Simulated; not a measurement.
## CaMn2As2

Computed with an electronic-structure code (plane waves, PAW, 420 eV cutoff): PBE, scalar-relativistic, collinear spin, 8×8×4 k-mesh, Gaussian smearing of 0.05 eV. The datasets are the program's generated set soft_2.

```
CELL_PARAMETERS angstrom
4.15275 0.00000 0.00000
-2.07637 3.59639 0.00000
0.00000 0.00000 6.95800
ATOMIC_POSITIONS crystal
As 0.66667 0.33333 0.73658
As 0.33333 0.66667 0.26342
Ca 0.00000 0.00000 0.00000
Mn 0.33333 0.66667 0.61372
Mn 0.66667 0.33333 0.38628
```

The chain of runs began from a structure of the Materials Project database, expanded in volume; all values here are this work's own. Such entries can be computed or ordered models and not known phases.

Magnetic state: antiferromagnetic, site spin moments Mn 3.48, -3.48 μB.

Cell and atoms are those of this level's equilibrium.

The cell has space group P-3m1 (read at 0.01 Å). In it the stress is 0.03, 0.03, -0.01, 0.00, 0.00, 0.00 GPa and the largest force component 0.006 eV/Å. Each change below starts from this cell, without further relaxation. Stress is in GPa, positive in compression, in the order xx, yy, zz, yz, xz, xy; energies are counted from the cell above and are free energies with the smearing's entropy, which match forces and stress in a metal.

Question: One atom was moved along a Cartesian axis, and these forces appeared. Which atom, and about how far?
```
atom  Fx (eV/Å)     Fy      Fz
 As1      0.000  0.000   1.668
 As2      0.000  0.000   0.449
 Ca3      0.000  0.000   0.198
 Mn4      0.000  0.000   0.002
 Mn5      0.000  0.000  -2.317
```

Answer: Atom 5 (Mn) is moved by 0.20 Å along z; the energy changes by 205.8 meV per cell.

Question: One atom was moved along a Cartesian axis, and these forces appeared. Which atom, and about how far?
| atom | Fx (eV/Å) | Fy | Fz |
| --- | --- | --- | --- |
| As1 | 0.000 | 0.000 | 0.104 |
| As2 | 0.000 | 0.000 | 0.047 |
| Ca3 | 0.000 | 0.000 | 0.020 |
| Mn4 | 0.000 | 0.000 | -0.006 |
| Mn5 | 0.000 | 0.000 | -0.165 |

Answer: Atom 5 (Mn) is moved by 0.02 Å along z; the energy changes by 1.6 meV per cell.

Question: A single strain component, atoms carried along, gave the stress 0.04, 0.03, -0.01, 0.00, 0.41, -0.15. Which component, and about how large?

Answer: An engineering strain of -1 % in xz; the energy changes by 1.3 meV per cell.

Question: All atoms and the cell are disturbed at random:
```
CELL_PARAMETERS angstrom
4.26294 -0.03375 -0.03803
-2.16070 3.58833 0.00281
-0.06371 -0.03135 7.02722
ATOMIC_POSITIONS crystal
As 0.68076 0.33675 0.73960
As 0.32809 0.65922 0.26183
Ca 0.99110 0.00802 0.99673
Mn 0.33365 0.65929 0.61348
Mn 0.66640 0.33671 0.38837
```
Give the energy change, the stress and the forces.

Answer: 55.8 meV per cell; stress -2.44, -0.27, -1.69, 0.51, 0.45, 0.48 GPa. Spin moments: Mn 3.59, -3.60 μB.
| atom | Fx (eV/Å) | Fy | Fz |
| --- | --- | --- | --- |
| As1 | -0.332 | -0.016 | -0.230 |
| As2 | -0.049 | 0.130 | 0.202 |
| Ca3 | 0.215 | -0.123 | 0.121 |
| Mn4 | 0.149 | 0.021 | -0.065 |
| Mn5 | 0.017 | -0.012 | -0.027 |

Question: All atoms and the cell are disturbed at random:
```
CELL_PARAMETERS angstrom
4.16029 -0.02708 -0.06266
-2.10360 3.60548 0.03805
-0.10499 0.01300 6.95476
ATOMIC_POSITIONS crystal
As 0.67047 0.33407 0.74448
As 0.33879 0.66737 0.25927
Ca 0.00014 0.00478 0.00707
Mn 0.33403 0.67785 0.60740
Mn 0.65656 0.31594 0.38178
```
Give the energy change, the stress and the forces.

Answer: 75.2 meV per cell; stress -0.60, 1.08, -0.58, 0.21, 0.99, 0.16 GPa. Spin moments: Mn 3.52, -3.55 μB.
```tsv
atom	Fx (eV/Å)	Fy	Fz
As1	-0.164	0.134	-0.626
As2	-0.170	-0.276	0.044
Ca3	0.072	-0.062	-0.264
Mn4	0.141	-0.222	0.373
Mn5	0.121	0.426	0.473
```

1 further change ended in another electronic state and is left out.

The run wasn't fully tested for a lower electronic state. Site moments are of spin, integrated over atomic spheres.

Cost: 6 timed runs behind this (inputs of 5 atoms) took 12 to 95 s of wall time each (median 70 s), on 4 threads of Arm Neoverse V1. Launch command: `dft run input.yaml --threads 4 --pin off --max-ram 7168MiB --backend cpu --events-out ev --progress --plain --runs-dir out`. The hosts were shared, and the program was a development build.
